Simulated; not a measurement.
**MoSe2 under changes of volume**

One of the cells (21.829 Å³/atom); the others are scaled copies at fixed shape and fractional positions:

```xyz
3
Lattice="1.6601 0.9584 6.8598 -1.6601 0.9584 6.8598 0.0000 -1.9169 6.8598" Properties=species:S:1:pos:R:3 pbc="T T T"
Mo    0.0000    0.0000   13.7215
Se    0.0000    0.0000    5.2079
Se    0.0000    0.0000    8.5167
```

Measurements of this composition are mostly on another form, of space group No. 194.

| Property | Result |
| --- | --- |
| Program | unnamed code |
| Functional | PBE |
| Potentials or basis | all-electron LAPW, scalar-relativistic |
| Cutoff | 285 eV (chosen from the basis error) |
| Basis error allowed | 0.001 eV/atom |
| k mesh | 9 × 9 × 9 |
| Occupations | fermi-dirac, width 0.05 eV |
| Spin | no spin polarisation |

```csv
volume (Å³/atom),energy over the lowest point (meV/atom),pressure (GPa),gap on the mesh (eV),largest force (eV/Å)
20.519,44.33,9.8,1.23,1.262
20.956,22.02,6.7,1.22,0.886
21.392,7.73,3.9,1.20,0.540
21.829,?,?,?,?
22.265,0.00,-0.9,1.16,0.097
22.702,5.15,-2.9,1.14,0.369
23.139,15.49,-4.7,1.12,0.621
```

Question: What does the run at 21.829 Å³/atom give?

Answer: Energy over the lowest point 0.64 meV/atom; pressure 1.4 GPa; gap on the mesh 1.18 eV; largest force 0.219 eV/Å.

Worked out: A Birch-Murnaghan fit of order 3 (a polynomial in V^(-2/3)) to the other rows has its minimum at 22.09 Å³/atom with B0 = V·E''(V) = 112 GPa and B' = 4.5 at fixed shape and positions, which overstates the stiffness. It gives 0.64 meV/atom at 21.829 Å³/atom, against the run's 0.64, and -dE/dV = 1.4 GPa, against 1.4. A straight line through the other rows of the gap, of slope -0.944 eV per unit of ln V, gives 1.18 eV, against the run's 1.18.

Energies are extrapolated to zero smearing.

Caveats: an odd mesh through Γ misses points on the zone boundary, where band edges often lie; forces of over 1 eV/Å show positions far from the minimum, so gaps and moduli don't describe the material at rest (some runs). Spin-orbit coupling on Mo, Se is left out.

The runs don't all hold the same shells in valence.

Cost: 7 timed runs behind this (PBE single point; inputs of 3 atoms) needed 35 to 45 s of wall time each (median 39 s), on 2 threads of Intel Xeon 6975P-C (Granite Rapids). Launch command: `dft run input.yaml --threads 2 --pin off --max-ram 6144MiB --backend cpu --events-out ev --progress --plain --runs-dir out`. The hosts were shared with other jobs. The program was a development build.
